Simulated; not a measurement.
Geometry optimisation: input, command and trajectory.

```yaml
crystal:
  lattice:
    - [4.6709808974, -1.6925160763, 0.0058631913]
    - [4.6709808974, 1.6925160763, 0.0058631913]
    - [-3.855528436, 0.0, 6.7363283455]
  atoms:
    - { symbol: Nb, position: [0.8429962424, 0.8429962424, 0.8045117008] }
    - { symbol: Nb, position: [0.1570037576, 0.1570037576, 0.1954882992] }
    - { symbol: As, position: [0.1404426366, 0.1404426366, 0.5275474483] }
    - { symbol: As, position: [0.8595573634, 0.8595573634, 0.4724525517] }
    - { symbol: As, position: [0.5945479117, 0.5945479117, 0.892659952] }
    - { symbol: As, position: [0.4054520883, 0.4054520883, 0.107340048] }
basis:
  ecutwfc: 420
kpoints:
  mp_grid: { grid: [12, 12, 6] }
hamiltonian:
  xc: pbe
scf:
  occupations: { method: gaussian, width: 0.1 }
output:
  forces: true
  stress: true
  eigenvalues: true
relax:
  adjacent_minimum: "off"
  f_tol: 0.01
  max_steps: 60
  cell: { stress_tol: 0.1 }
```

```bash
dft run input.yaml --threads 1 --pin off --max-ram 2560MiB --backend cpu --events-out ev --progress --plain --runs-dir out
```

All numbers below come from DFT PBE, scalar-relativistic, plane waves, PAW.

Of 6 frames 6 are shown, positions in Å and forces in eV/Å; the SCF threshold varies from step to step. Steps run on the plane waves of an earlier cell, with a Pulay correction in the pressure. The basis is chosen afresh for the last frame, the zero of the energies, and at times for earlier ones too; energy and pressure step there, also at an unchanged geometry. The mark taken_back stands on steps that the optimiser undid.

```xyz
6
Lattice="4.6710 -1.6925 0.0059 4.6710 1.6925 0.0059 -3.8555 0.0000 6.7363" Properties=species:S:1:pos:R:3:forces:R:3 pbc="T T T" step=1 free_energy_over_end_meV_per_atom=9.69 pressure_GPa=4.92
Nb    4.7734    0.0000    5.4293   -0.0527    0.0000   -0.0735
Nb    0.7130    0.0000    1.3187    0.0527    0.0000    0.0735
As   -0.7220    0.0000    3.5554   -0.0066    0.0000    0.0384
As    6.2084    0.0000    3.1927    0.0066    0.0000   -0.0384
As    2.1126    0.0000    6.0202    0.1151    0.0000   -0.1444
As    3.3739    0.0000    0.7278   -0.1151    0.0000    0.1444
6
Lattice="4.7458 -1.7260 0.0234 4.7458 1.7260 0.0234 -3.8923 0.0000 7.0057" Properties=species:S:1:pos:R:3:forces:R:3 pbc="T T T" step=2 free_energy_over_end_meV_per_atom=17.93 pressure_GPa=-4.96 taken_back
Nb    4.8653    0.0000    5.6434    0.1762    0.0000    0.4519
Nb    0.7341    0.0000    1.4092   -0.1762    0.0000   -0.4519
As   -0.7248    0.0000    3.7131    0.1924    0.0000   -0.0041
As    6.3242    0.0000    3.3395   -0.1924    0.0000    0.0041
As    2.1560    0.0000    6.3095   -0.0221    0.0000    0.0680
As    3.4434    0.0000    0.7431    0.0221    0.0000   -0.0680
6
Lattice="4.7254 -1.7048 0.0145 4.7254 1.7048 0.0145 -3.8881 0.0000 6.8482" Properties=species:S:1:pos:R:3:forces:R:3 pbc="T T T" step=3 free_energy_over_end_meV_per_atom=0.38 pressure_GPa=-0.45
Nb    4.8449    0.0000    5.5305   -0.0246    0.0000    0.0025
Nb    0.7179    0.0000    1.3467    0.0246    0.0000   -0.0025
As   -0.7242    0.0000    3.6247    0.1001    0.0000    0.0024
As    6.2870    0.0000    3.2526   -0.1001    0.0000   -0.0024
As    2.1534    0.0000    6.1309   -0.0575    0.0000    0.0531
As    3.4094    0.0000    0.7464    0.0575    0.0000   -0.0531
6
Lattice="4.7136 -1.7078 0.0123 4.7136 1.7078 0.0123 -3.8816 0.0000 6.8454" Properties=species:S:1:pos:R:3:forces:R:3 pbc="T T T" step=4 free_energy_over_end_meV_per_atom=0.18 pressure_GPa=-0.05
Nb    4.8254    0.0000    5.5242    0.0209    0.0000    0.0256
Nb    0.7203    0.0000    1.3459   -0.0209    0.0000   -0.0256
As   -0.7186    0.0000    3.6214    0.0067    0.0000   -0.0045
As    6.2644    0.0000    3.2486   -0.0067    0.0000    0.0045
As    2.1377    0.0000    6.1312    0.0228    0.0000   -0.0158
As    3.4080    0.0000    0.7389   -0.0228    0.0000    0.0158
6
Lattice="4.7181 -1.7050 0.0139 4.7181 1.7050 0.0139 -3.8830 0.0000 6.8434" Properties=species:S:1:pos:R:3:forces:R:3 pbc="T T T" step=5 free_energy_over_end_meV_per_atom=0.11 pressure_GPa=0.00
Nb    4.8334    0.0000    5.5268    0.0030    0.0000   -0.0061
Nb    0.7197    0.0000    1.3443   -0.0030    0.0000    0.0061
As   -0.7176    0.0000    3.6207    0.0020    0.0000    0.0003
As    6.2708    0.0000    3.2505   -0.0020    0.0000   -0.0003
As    2.1443    0.0000    6.1294    0.0044    0.0000   -0.0054
As    3.4088    0.0000    0.7417   -0.0044    0.0000    0.0054
6
Lattice="4.7181 -1.7050 0.0139 4.7181 1.7050 0.0139 -3.8830 0.0000 6.8434" Properties=species:S:1:pos:R:3:forces:R:3 pbc="T T T" step=6 free_energy_over_end_meV_per_atom=0.00 pressure_GPa=0.00
Nb    4.8334    0.0000    5.5268    0.0030    0.0000   -0.0061
Nb    0.7197    0.0000    1.3443   -0.0030    0.0000    0.0061
As   -0.7176    0.0000    3.6207    0.0021    0.0000    0.0003
As    6.2708    0.0000    3.2505   -0.0021    0.0000   -0.0003
As    2.1443    0.0000    6.1294    0.0043    0.0000   -0.0054
As    3.4088    0.0000    0.7417   -0.0043    0.0000    0.0054
```

It took 6.7 min on 1 thread of Arm Neoverse V2, with other jobs on the host, peak memory 1.1 GiB.